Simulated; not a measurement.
Ge:

```
Ge
1.0
    -2.57449    2.57449    1.39741
     2.57449   -2.57449    1.39741
     2.57449    2.57449   -1.39741
Ge
2
Direct
  0.50000 0.50000 0.00000
  0.25000 0.75000 0.50000
```

This isn't the form of Ge at room conditions, which is diamond.

Base run:

| Quantity | Value |
| --- | --- |
| Program | unnamed code |
| Functional | BLYP |
| Potentials or basis | all-electron LAPW, scalar-relativistic |
| Cutoff | 255 eV |
| Density cutoff | 1019 eV |
| Basis error allowed | 0.001 eV/atom |
| k mesh | 11 × 11 × 11 |
| Occupations | fermi-dirac, width 0.05 eV |
| Spin | no spin polarisation |

Its results: pressure 9.7 GPa.

The run is repeated on the same cell with these changes: functional from BLYP to r2SCAN. What comes out?

Pressure 0.6 GPa.

Not every run made on this cell is shown here.

Of two timed runs behind this (inputs of 2 atoms), the shorter took 21 s of wall time and the longer 38 s, on one thread of Arm Neoverse V1 or Arm Neoverse V2. The hosts were shared, and the program was a development build.
